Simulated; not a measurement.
BeCo: strain energy, fitted

BeCo, Pm-3m, a = 2.593 Å. The structure is a COD entry; whether it is the stable form wasn't checked. The program: PBE, PAW, 420 eV, Γ-centred 16×16×16 mesh on 2 atoms, Gaussian smearing 0.10 eV; collinear spin, largest moment 0.4 μB. Series: biaxial strain in the a-b plane, c and atoms relaxed; x is the strain in per cent. y is the free energy over the unstrained cell, V0 = 8.715 Å³/atom.

| x (%) | y (meV/atom) |
| --- | --- |
| -2.0 | 7.46 |
| -1.0 | ? |
| 0.0 | 0.00 |
| 1.0 | 1.74 |
| 2.0 | 6.86 |

**Question.** Fit y = c2 x² + c3 x³ to the other rows, turn c2 into a modulus, and predict the missing energy.

**Answer.** Least squares on the rows shown. y = 1.790 x² − 0.03759 x³. In eV per unit strain² c2 is 17.90; M is the biaxial modulus (E = M V0 ε²): 17.90 × 160.2 / (8.715) = 329 GPa. At x = -1.0 the fit asked for gives 1.83 meV/atom. The run gave 1.83 meV/atom, the same to the digits shown.

2 further runs of this set didn't finish or converge.

Wall-clock times with 2 atoms in the input, where recorded: PBE single point, 10 s; PBE cell relaxation (4 runs), 82 s to 2.5 min each. They ran on one thread (processor not recorded). The times give a sense of scale, and aren't a controlled comparison. The program was a development build.
